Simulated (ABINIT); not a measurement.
SmS, 2 atoms in the cell. The structure is cubic, space group Fm-3m (No. 225). Conventional cell: a = 5.880 Å, b = 5.880 Å, c = 5.880 Å, α = 90.00°, β = 90.00°, γ = 90.00°. Sm (site symmetry m-3m) has 6 S at 2.94 Å as nearest neighbours. Around S (site symmetry m-3m) lie 6 Sm at 2.94 Å. 

| Quantity | Value |
| --- | --- |
| Program | ABINIT 10.8.3 (patched build) |
| Task | single point |
| Functional | PBEsol |
| Potentials or basis | JTH PAW PBE v2.0 |
| Cutoff | 544 eV |
| k mesh | 8 × 8 × 8 |
| Occupations | fermi-dirac, width 0.05 eV |
| Spin | collinear spin, ferromagnetic start |
| Starting moments | [5.0, 0.0] μB |
| Fine-grid cutoff | 1088.46 eV |

Potentials or basis: JTH PAW PBE v2.0.

The run is started by

```bash
$ mpirun --bind-to none -np 4 abinit run.abi > log 2>&1
```

Hardware: 4 MPI ranks on AMD EPYC 9R45 (Zen 5), on a shared host.

Question: How long does it take, and how much memory?

Answer: It took 35 s on 4 MPI ranks on AMD EPYC 9R45 (Zen 5), with other jobs on the host, peak memory 0.64 GiB a rank. Counts: scf iterations 32, mpi ranks 4, k points 29, bands 20, plane waves 1477.
